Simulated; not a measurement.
A plane-wave DFT run (scalar-relativistic PAW potentials unless the input names others): input and command.

```yaml
crystal:
  lattice:
    - [3.5001558404, 0.0, 0.0]
    - [-1.7500779202, 3.031223875, 0.0]
    - [0.0, 0.0, 5.7411862032]
  atoms:
    - { symbol: Co, position: [0.0, 0.0, 0.0], spin: 2.75 }
    - { symbol: Cl, position: [0.6666666667, 0.3333333333, 0.7678532556], spin: 0.2 }
    - { symbol: Cl, position: [0.3333333333, 0.6666666667, 0.2321467444], spin: 0.2 }
basis:
  ecutwfc: 420
kpoints:
  mp_grid: { grid: [1, 1, 1] }
hamiltonian:
  xc: lda
scf:
  occupations: { method: gaussian, width: 0.02 }
  max_iter: 60
output:
  forces: true
  eigenvalues: true
  stress: true
magnetization:
  spin_polarized: true
```

```bash
dft run input.yaml --threads 1 --pin off --max-ram 2560MiB --backend cpu --events-out ev --progress --plain --runs-dir out
```

Abridged log:
```
Pseudopotentials: kind: paw
Pseudopotential: Co, paw, valence charge 17, recommended cutoff 420 eV (normal)
Pseudopotential: Cl, paw, valence charge 7, recommended cutoff 420 eV (normal)
Functional definition: SPW92
Crystal: 3 atoms, lattice volume = 60.913 Å³
Basis set: ecut = 420 eV, 1177 PW (Γ)
Bands: 22, of which v1, the nominal top of the filled ones, is band 16 counted from 1 (15 counted from 0)
Symmetry: 12 space group operations
Space group: P-3m1 (ITA 164), of the structure as read, at distance tolerance 3.9e-5 Å
Magnetic group: BNS 164.85 (UNI 1315), of the structure as read, at distance tolerance 3.9e-5 Å
k-points: 1
Initial density: superposition of atomic densities (chi_scale 0.1, normalization cell, long waves kept (reshape's long-wave potential 0.23 eV rms))
Starting moments: Σ|m| = 3.15 μB on 3 of 3 sites
Initial wavefunctions: pseudopotential atomic-orbital guess
Functional: x = slater, c = lda
SCF iter   1: F=—  HF=-7144.802833 eV  |F-HF|=—  |Δ(HF+E_count)|=         —  Δρ=2.34e-1 (↑2.96e-2 ↓2.34e-1) dr2=3.63e1  dr2_m=7.33e0  M=1.000 μB ∫|m|=1.041 μB  β_m=0.30  ethr=3.10e-3  ⟨swp⟩=5.0  Hψ=194  notcnv=0
Mixer restart at iter 1: flushing history
spin=Collinear: Kerker preconditioning applied to the charge; magnetization (m = ρ↑ − ρ↓) channel mixes plain (no charge-response kernel on spin).
SCF iter   2: F=—  HF=-7145.371289 eV  |F-HF|=—  |Δ(HF+E_count)|=   5.68e-1  Δρ=1.06e-1 (↑6.13e-2 ↓1.06e-1) dr2=7.64e0  dr2_m=3.30e0  M=1.000 μB ∫|m|=1.075 μB  β_m=0.41  ethr=3.10e-3  ⟨swp⟩=3.5  Hψ=110  notcnv=0  defer=4
SCF iter   3: F=—  HF=-7145.347038 eV  |F-HF|=—  |Δ(HF+E_count)|=   2.43e-2  Δρ=4.99e-2 (↑3.12e-2 ↓4.99e-2) dr2=2.98e0  dr2_m=7.21e-1  M=1.000 μB ∫|m|=1.074 μB  β_m=0.52  ethr=3.10e-3  ⟨swp⟩=2.5  Hψ=83  notcnv=0  defer=4
SCF iter   4: F=—  HF=-7144.975867 eV  |F-HF|=—  |Δ(HF+E_count)|=   3.71e-1  Δρ=2.12e-2 (↑2.00e-2 ↓2.12e-2) dr2=7.64e-1  dr2_m=1.23e-3  M=1.000 μB ∫|m|=1.063 μB  β_m=0.76  ethr=3.10e-3  ⟨swp⟩=2.5  Hψ=82  notcnv=0  defer=4
SCF iter   5: F=—  HF=-7145.132211 eV  |F-HF|=—  |Δ(HF+E_count)|=   1.56e-1  Δρ=9.80e-3 (↑9.80e-3 ↓5.27e-3) dr2=9.15e-2  dr2_m=6.44e-3  M=1.000 μB ∫|m|=1.052 μB  β_m=0.71  ethr=2.47e-3  ⟨swp⟩=2.0  Hψ=100  notcnv=0  defer=4
SCF iter   6: F=—  HF=-7145.144469 eV  |F-HF|=—  |Δ(HF+E_count)|=   1.23e-2  Δρ=6.69e-3 (↑6.69e-3 ↓4.19e-3) dr2=6.53e-2  dr2_m=1.33e-3  M=1.000 μB ∫|m|=1.054 μB  β_m=0.85  ethr=2.95e-4  ⟨swp⟩=1.5  Hψ=54  notcnv=0  defer=4
SCF iter   7: F=—  HF=-7145.139251 eV  |F-HF|=—  |Δ(HF+E_count)|=   5.22e-3  Δρ=1.39e-3 (↑1.38e-3 ↓1.39e-3) dr2=6.08e-3  dr2_m=5.64e-6  M=1.000 μB ∫|m|=1.057 μB  β_m=0.93  ethr=2.11e-4  ⟨swp⟩=3.0  Hψ=84  notcnv=0  defer=4
SCF iter   8: F=—  HF=-7145.138987 eV  |F-HF|=—  |Δ(HF+E_count)|=   2.64e-4  Δρ=2.84e-4 (↑2.38e-4 ↓2.84e-4) dr2=1.89e-4  dr2_m=1.23e-5  M=1.000 μB ∫|m|=1.057 μB  β_m=0.96  ethr=1.96e-5  ⟨swp⟩=2.0  Hψ=60  notcnv=0  defer=4
SCF iter   9: F=—  HF=-7145.139107 eV  |F-HF|=—  |Δ(HF+E_count)|=   1.20e-4  Δρ=9.21e-5 (↑5.80e-5 ↓9.21e-5) dr2=9.78e-6  dr2_m=4.55e-7  M=1.000 μB ∫|m|=1.057 μB  β_m=0.98  ethr=6.09e-7  ⟨swp⟩=2.0  Hψ=64  notcnv=0  defer=4
SCF iter  10: F=—  HF=-7145.139117 eV  |F-HF|=—  |Δ(HF+E_count)|=   9.75e-6  Δρ=3.77e-5 (↑1.96e-5 ↓3.77e-5) dr2=1.70e-6  dr2_m=7.46e-8  M=1.000 μB ∫|m|=1.057 μB  β_m=0.99  ethr=3.15e-8  ⟨swp⟩=2.0  Hψ=64  notcnv=0  defer=4
SCF iter  11: F=—  HF=-7145.139119 eV  |F-HF|=—  |Δ(HF+E_count)|=   1.63e-6  Δρ=2.82e-5 (↑2.26e-5 ↓2.82e-5) dr2=1.15e-6  dr2_m=7.47e-9  M=1.000 μB ∫|m|=1.057 μB  β_m=1.00  ethr=5.49e-9  ⟨swp⟩=1.5  Hψ=57  notcnv=0  defer=4
SCF iter  12: F=—  HF=-7145.139119 eV  |F-HF|=—  |Δ(HF+E_count)|=   4.13e-8  Δρ=7.09e-6 (↑5.77e-6 ↓7.09e-6) dr2=6.89e-8  dr2_m=4.13e-10  M=1.000 μB ∫|m|=1.057 μB  β_m=1.00  ethr=3.72e-9  ⟨swp⟩=2.0  Hψ=52  notcnv=0  defer=4
SCF iter  13: F=-7145.139119 eV  HF=-7145.139119 eV  |F-HF|=1.67e-8  |Δ(HF+E_count)|=   2.38e-8  Δρ=4.00e-6 (↑2.16e-6 ↓4.00e-6) dr2=2.30e-8  dr2_m=5.16e-10  M=1.000 μB ∫|m|=1.057 μB  ethr=2.22e-10  ⟨swp⟩=8.5  Hψ=250  notcnv=0
SCF 1 converged in 13 iterations: F = -7145.139119 eV  dr2 = 2.30e-8
SCF converged after 13 iterations
Magnetization: 1.0000 μB (16.0000 up, 15.0000 down)
Absolute magnetization: 1.0563 μB (∫|ρ↑−ρ↓|, with the PAW one-centre terms)
Spin contamination: 0.0110 ħ² per cell (⟨S²⟩ above its minimum at these occupations)
Per-site moments (μB) at R_I (Å): [(0.76062076, 0.99856074), (0.10138409, 0.99856074), (0.10138409, 0.99856074)]
Free energy (F): -7145.139119 eV
Harris-Foulkes:  -7145.139119 eV  (|F-HF|=1.67e-8)
Internal energy: -7145.127835 eV  (E = F + TS)
E sigma→0 (E₀):  -7145.133477 eV
Entropy (-TS):   -0.011284 eV (-3.761 meV/atom)
Fermi energy:    6.380203 eV
--- Forces (eV/Å), atoms counted from 1 ---
  atom   1  Co     0.00000000     0.00000000     0.00000000
  atom   2  Cl     0.00000000     0.00000000     1.91547037
  atom   3  Cl     0.00000000     0.00000000    -1.91547037
--- Stress (GPa, compression-positive) ---
       13.681511       0.000000       0.000000
        0.000000      13.681511       0.000000
        0.000000       0.000000       0.253434
  P = ⅓ Tr σ = 9.2055 GPa (92.055 kbar)
```

**Question.** What should be changed?

**Answer.** The fault is one k-point for a small cell (kpoints.mp_grid.grid: [12, 12, 6] → [1, 1, 1], the first being the value of the sound run). Setting it back cures it. The run converged all the same, with an energy at zero smearing 2.4 eV/atom above the reference's, pressure 9.21 GPa, largest force 1.915 eV/Å, gap on the mesh 0.00 eV, so convergence alone doesn't show that an input is right. A reference run from the same start on usual settings converged with pressure -5.75 GPa, largest force 0.510 eV/Å, no gap on the mesh.

Time: 1 s on 1 thread of Arm Neoverse V1, with other jobs on the host, peak memory 0.26 GiB.